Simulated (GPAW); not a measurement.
Runs of GPAW 26.7.0 on PbSe (Clausthalite). Symmetry: Fm-3m, No. 225, cubic system. Conventional cell: a = 6.121 Å, b = 6.121 Å, c = 6.121 Å, α = 90.00°, β = 90.00°, γ = 90.00°. Pb (site symmetry m-3m) is surrounded by 6 Se at 3.06 Å. Se (site symmetry m-3m) is surrounded by 6 Pb at 3.06 Å. 

```tsv
task	level	potentials or basis	spin	cell	k mesh	cutoff (eV)	maxiter	band path	band points	spin axis theta (degrees)	spin axis phi (degrees)	mesh quality	gap on the mesh (eV)	pressure (GPa)	relaxed volume (Å³/atom)
band structure	PBE	GPAW PAW data sets (gpaw-data 1.2.1), pw	SOC, no magnetisation	as given	6 × 6 × 6	600	150	GXWKGLUWLK,UX	100	54.7	45	not flagged	0.40	2.2	-
relaxation of cell and atoms	RPBE+D3(BJ)	the program's PAW data sets (release 1.2.1) made for this functional, pw	off	relaxed	8 × 8 × 8	600	150	-	-	-	-	not flagged	0.56	0.0	(b)
relaxation of cell and atoms	PBE	GPAW PAW data sets (gpaw-data 1.2.1), pw	off	relaxed	8 × 8 × 8	600	150	-	-	-	-	not flagged	0.37	0.1	(a)
relaxation of cell and atoms	PBE+D4	GPAW PAW data sets (gpaw-data 1.2.1), pw	off	relaxed	8 × 8 × 8	600	150	-	-	-	-	not flagged	0.25	0.0	28.72
relaxation of cell and atoms	PBEsol+D4	PAW data sets generated in the run's folder for this functional, pw	off	relaxed	8 × 8 × 8	600	150	-	-	-	-	not flagged	0.02	0.1	27.57
relaxation of cell and atoms	RPBE+D4	the program's PAW data sets (release 1.2.1) made for this functional, pw	off	relaxed	8 × 8 × 8	600	150	-	-	-	-	not flagged	0.32	0.1	-
```

Alike in all rows: smearing fermi-dirac 0.05 eV.

**Question.** Fill in the values left out.

**Answer.** (a) 29.88; (b) 23.59.

Caveats: the real-space grid changes only in steps as the cell moves (some runs); spin-orbit coupling is left out, which as a rule narrows the gap of such compounds by several tenths of an eV (some runs); spin-orbit coupling was added after a scalar SCF, so levels and gaps hold it while energy, forces, pressure and moments don't (some runs); this program's spin-orbit splittings come out too wide for heavy elements (some runs); the volume moved by over 15 % at a fixed basis, so the end points are rough (some runs); the volume moved by -18 % from the deposited cell, more than functionals usually miss (some runs); the relaxation stopped at its first step, so nothing moved (some runs).

A k mesh can miss the band edges, and rows without SOC leave out spin-orbit coupling on Pb, Se.

Wall-clock times with 2 atoms in the input: RPBE+D4 cell relaxation, 19 s; PBE cell relaxation, 53 s; PBE band structure, 66 s; PBE+D4 cell relaxation, 85 s; RPBE+D3(BJ) cell relaxation, 90 s; PBEsol+D4 cell relaxation, 97 s. They ran on one thread of Arm Neoverse V1. This isn't a like-for-like benchmark. The hosts were shared with other jobs.
